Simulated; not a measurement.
## Formation energy of LaOF

Computed with an electronic-structure code (plane waves, PAW, 420 eV cutoff): PBE, scalar-relativistic, no spin polarisation, 8×8×8 k-mesh, Gaussian smearing of 0.05 eV. The datasets are the program's generated set soft_2.

The chain of runs began from a cell as deposited in COD, expanded in volume.

Symmetry: R-3m, No. 166, trigonal system. The conventional cell has a = 4.065 Å, b = 4.065 Å, c = 20.373 Å, α = 90.00°, β = 90.00°, γ = 120.00°. Around La (site symmetry 3m) lie 4 O at 2.40 to 2.43 Å and 4 F at 2.59 to 2.65 Å. O (site symmetry 3m) is surrounded by 4 La at 2.40 to 2.43 Å. F (site symmetry 3m) has 4 La at 2.59 to 2.65 Å and 3 F at 2.81 Å and 3 O at 2.92 Å as nearest neighbours. (Shells end 15 % past the nearest neighbour.)

The elements were computed in their standard states (gases as isolated molecules) with the same datasets, cutoff and functional. Absolute energies hang on the potentials; compare differences alone.

Energy of the relaxed cell (6 atoms, smearing extrapolated to zero): -15264.368 eV. Elements, in eV/atom: La -6250.096, O -564.968, F -805.594.

Task: What is the formation energy?

Result: [-15264.368 − (2 × -6250.096 + 2 × -564.968 + 2 × -805.594)] / 6 = -3.84 eV/atom, or -371 kJ per mole of atoms.

The value is for 0 K, without zero-point energy and without any correction for the binding of gas molecules. Uncorrected semilocal values for oxides, chalcogenides and halides often miss by tenths of an eV an atom. A negative value shows stability against the elements alone, not against other compounds or structures.

Bader charges against formal ones: La +2.15 (+3), O −1.33 (−2), F −0.82 (−1). The cations give up 72 % of the formal charge; Bader charges stay under formal ones because the anions' density reaches into the cations' basins.

Formal charges La³⁺, O²⁻, F⁻ balance and leave closed shells on every ion, so a band insulator is expected, and the gap is 4.24 eV.

Semilocal functionals underestimate band gaps, commonly by a third or more. These numbers lack spin–orbit coupling.

Timing: the PBE single point behind this (6 atoms in its input) took 20 s of wall time on 4 threads of Arm Neoverse V2, with a peak memory of 0.74 GiB. Command: `dft run input.yaml --threads 4 --pin off --max-ram 8192MiB --backend cpu --events-out ev --progress --plain --runs-dir out`. The host was shared, so the time is rough. The program was a development build.
